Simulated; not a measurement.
BW:

```
W B
1.0
     1.58091   -4.24112    0.00000
     1.58091    4.24112    0.00000
     0.00000    0.00000    3.09513
W B
2 2
Direct
  0.14461 0.85539 0.25000
  0.85539 0.14461 0.75000
  0.43898 0.56102 0.25000
  0.56102 0.43898 0.75000
```

The cell comes from a database or a generator and needn't be the stable form of this composition.

```yaml
Program: an electronic-structure code
Task: single point
Functional: PBEsol
Potentials_or_basis: built-in PAW
Cutoff: "420 eV (not typed: the program's choice for these potentials)"
k_mesh: 9 × 9 × 9
Occupations: fermi-dirac, width 0.05 eV
Spin: no spin polarisation
```

On this cell: pressure -3.9 GPa; largest force 0.037 eV/Å; band gap on the k mesh none (metal or under the smearing width).

The same run follows on a disturbed copy (atoms moved at random, drawn with an rms of 0.05 Å):

```
CELL_PARAMETERS angstrom
1.58091 -4.24112 0.00000
1.58091 4.24112 0.00000
0.00000 0.00000 3.09513
ATOMIC_POSITIONS crystal
W 0.14978 0.85650 0.25518
W 0.85306 0.12961 0.74577
B 0.44251 0.55632 0.24828
B 0.54114 0.43034 0.73847
```

**Question.** What changes?

**Answer.** The energy (extrapolated to zero smearing) moves by +22.0 meV/atom; pressure -2.1 GPa; largest force 1.270 eV/Å; band gap on the k mesh none (metal or under the smearing width).

Forces in eV/Å, atoms in the order of the input:
```
W   -0.540 -0.322 -0.531
W    0.179  1.055  0.188
B   -0.128  0.294 -0.222
B    0.489 -1.027  0.565
```

Stress tensor (GPa, compression positive):
```
-2.52 -0.20  0.42
-0.20 -0.18  0.34
 0.42  0.34 -3.53
```

Caveats: the PAW data sets come from PBE, with cores solved anew for the run's functional, which leaves a small shift of forces and pressure.

Time and hardware: of two timed runs behind this (PBEsol single point; inputs of 4 atoms), the shorter needed 5.1 s of wall time and the longer 24 s, on one thread of Intel Xeon at 2.3 GHz. Launch command: `dft run input.yaml --threads 1 --pin off --max-ram 3584MiB --backend cpu --events-out ev --progress --plain --runs-dir out`. The hosts were shared with other jobs. The program was a development build.
